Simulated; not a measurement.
# ScF3 under strains and displacements

Method: DFT PBEsol, scalar-relativistic, plane waves, PAW.

Settings: cutoff 420 eV, Γ-centred mesh 6×6×6 on the computed 4-atom cell, Gaussian smearing of 0.02 eV; no spin polarisation.

Reference cell:

```xyz
4
Lattice="4.0125 0.0000 0.0000 0.0000 4.0124 0.0000 0.0000 0.0000 4.0124" Properties=species:S:1:pos:R:3 pbc="T T T"
Sc    0.0000    0.0000    0.0000
F     2.0062    0.0000    0.0000
F     0.0000    2.0062    0.0000
F     0.0000    0.0000    2.0062
```

Each variant moves atoms of this cell by the vectors given, if any (Å), and then applies a symmetric strain (tensor components, Cartesian axes). The reference cell isn't relaxed at this level. Energies are per atom at zero smearing, counted from the lowest variant. Pressure is positive in compression.

1. strain (xx yy zz yz xz xy, %) -1.23 -2.36 -1.55 0.00 0.74 2.00; moves: Sc1 (0.012, 0.000, -0.005); F2 (-0.017, 0.013, -0.010); F3 (0.017, 0.027, 0.008); F4 (-0.012, -0.040, 0.007)
2. strain (xx yy zz yz xz xy, %) -0.12 -0.12 -0.12 0.00 0.00 0.00
3. no strain; moves: F4 (0.090, 0.000, 0.000)
4. strain (xx yy zz yz xz xy, %) 3.30 3.30 3.30 0.00 0.00 0.00
5. strain (xx yy zz yz xz xy, %) 2.63 2.63 2.63 0.00 0.00 0.00
6. strain (xx yy zz yz xz xy, %) -3.69 -3.69 -3.69 0.00 0.00 0.00

```csv
result,ΔE (meV/atom),P (GPa),largest force (eV/Å),gap on mesh (eV)
A,37.5,-7.20,0.00,5.78
B,1.3,0.51,0.15,6.28
C,0.0,0.95,0.00,6.31
D,75.5,14.89,0.00,6.86
E,23.5,-5.92,0.00,5.89
F,22.9,6.48,0.49,6.52
```

(1) Which variant gave which result?

Answers

(1) A is 4, B is 3, C is 2, D is 6, E is 5, F is 1. The pressure falls as the cell grows: from the smallest volume to the largest the variants are 6, 1, 2, 3, 5, 4.

Time and hardware: 6 timed runs behind this (PBEsol single point; inputs of 4 atoms) took 1.4 to 11 s of wall time each (median 1.7 s), on one thread (processor not recorded). The program was a development build.
